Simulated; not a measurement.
# What DFT gives for Rb2MoO4

```
CELL_PARAMETERS angstrom
0.00000 6.19852 0.00000
6.35465 -3.09926 0.00000
3.36379 0.00000 -7.00821
ATOMIC_POSITIONS crystal
Mo 0.17400 0.34800 0.77300
Mo 0.82600 0.65200 0.22700
Rb 0.51500 0.03000 0.76300
Rb 0.48500 0.97000 0.23700
O 0.33600 0.67200 0.62300
O 0.66400 0.32800 0.37700
O 0.08400 0.16800 0.64900
O 0.91600 0.83200 0.35100
Rb 0.84800 0.69600 0.73100
Rb 0.15200 0.30400 0.26900
O 0.38000 0.28200 0.92600
O 0.09800 0.71800 0.07400
O 0.62000 0.71800 0.07400
O 0.90200 0.28200 0.92600
```

Method: PBE, no spin polarisation; PAW, plane waves to 420 eV, 5×5×4 Γ-centred mesh, fermi-dirac occupations (width 0.1 eV), atoms fixed.

(1) What do density and ELF say about some of the short contacts?

(2) Is the cell too large or too small?

(3) Which atom feels the largest force, and which way?

(4) Is there a gap, and of what kind?

(5) Which element gives electrons and which takes them?

Origin: a database entry at a rescaled volume. Caveats: forces this large suggest misplaced atoms in the database entry; atoms or cell far from equilibrium.

Answers

(1) Mo–O at 1.79 Å: least valence density 1.47 e/Å³ and ELF 0.36 there. Rb–O at 2.70 Å: least valence density 0.16 e/Å³ and ELF 0.06 there, a closed-shell (ionic or weak) contact. Both are smooth PAW fields, read partly inside the augmentation spheres.

(2) The pressure is -2.6 GPa (compression positive), so with the atoms held at these fractions the cell would first shrink; the forces are large, so a full relaxation may end otherwise. The principal stresses -3.8, -3.4, -0.5 GPa differ, so its shape would change too.

(3) The largest is on O5 (and as large on other atoms): 2.81 eV/Å, components (-2.51, 0.00, -1.26). It makes 7° with the line to a nearest neighbour, Mo1 at 1.88 Å, pointing towards it.

(4) The gap is 3.76 eV, indirect (the least direct gap found is 3.85 eV). A semilocal functional usually gives too small a gap.

(5) Bader charges in e: Rb +0.86, Mo +2.45, O -1.08 to -1.02. In the mean Mo gives up most and O takes most.

The run behind this (14 atoms in its input) took 3 min on one thread (processor not recorded). The program was a development build.
